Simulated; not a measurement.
# Ta3Sb: the cost of one run

Method: DFT PBE, plane waves, PAW, scalar-relativistic, no spin polarisation.

## Step 1: The system as given

The cell holds 8 atoms (Sb2Ta6): a = 5.312 Å, b = 5.312 Å, c = 5.312 Å, α = 90.00°, β = 90.00°, γ = 90.00°.

As a file:

```cif
data_structure
_symmetry_space_group_name_H-M 'P 1'
_symmetry_Int_Tables_number 1
_cell_length_a 5.3123
_cell_length_b 5.3123
_cell_length_c 5.3123
_cell_angle_alpha 90.000
_cell_angle_beta 90.000
_cell_angle_gamma 90.000
_cell_volume 149.92
loop_
_atom_site_label
_atom_site_type_symbol
_atom_site_fract_x
_atom_site_fract_y
_atom_site_fract_z
_atom_site_occupancy
Ta1 Ta 0.25000 0.00000 0.50000 1
Ta2 Ta 0.50000 0.75000 0.00000 1
Ta3 Ta 0.75000 0.00000 0.50000 1
Ta4 Ta 0.50000 0.25000 0.00000 1
Ta5 Ta 0.00000 0.50000 0.75000 1
Ta6 Ta 0.00000 0.50000 0.25000 1
Sb1 Sb 0.00000 0.00000 0.00000 1
Sb2 Sb 0.50000 0.50000 0.50000 1
```

## Step 2: Dynamics

Contents of input.yaml:

```yaml
crystal:
  lattice:
    - [5.31233249, 0.0, 0.0]
    - [0.0, 5.31233249, 0.0]
    - [0.0, 0.0, 5.31233249]
  atoms:
    - { symbol: Ta, position: [0.25, 0.0, 0.5] }
    - { symbol: Ta, position: [0.5, 0.75, 0.0] }
    - { symbol: Ta, position: [0.75, 0.0, 0.5] }
    - { symbol: Ta, position: [0.5, 0.25, 0.0] }
    - { symbol: Ta, position: [0.0, 0.5, 0.75] }
    - { symbol: Ta, position: [0.0, 0.5, 0.25] }
    - { symbol: Sb, position: [0.0, 0.0, 0.0] }
    - { symbol: Sb, position: [0.5, 0.5, 0.5] }
kpoints:
  mp_grid: { grid: [3, 3, 3] }
magnetization:
  spin_polarized: false
scf:
  occupations: { method: cold, width: 0.15 }
hamiltonian:
  pseudopotentials: { kind: paw }
  xc: pbe
basis:
  ecutwfc: 420
md:
  timestep: 1.0
  n_steps: 30
  ensemble: nvt_langevin
  temperature: 900.0
  initial_velocities: maxwell_boltzmann
  seed: 791924
```

Run with:

```
$ dft run input.yaml --threads 2 --pin off --max-ram 2560MiB --backend cpu --events-out ev --progress --plain --runs-dir out
```

**Question.** How long does this run take on 2 threads of an Arm CPU, shared host, and how much memory does it need?

About 4.1 min, with a peak of 0.57 GiB.
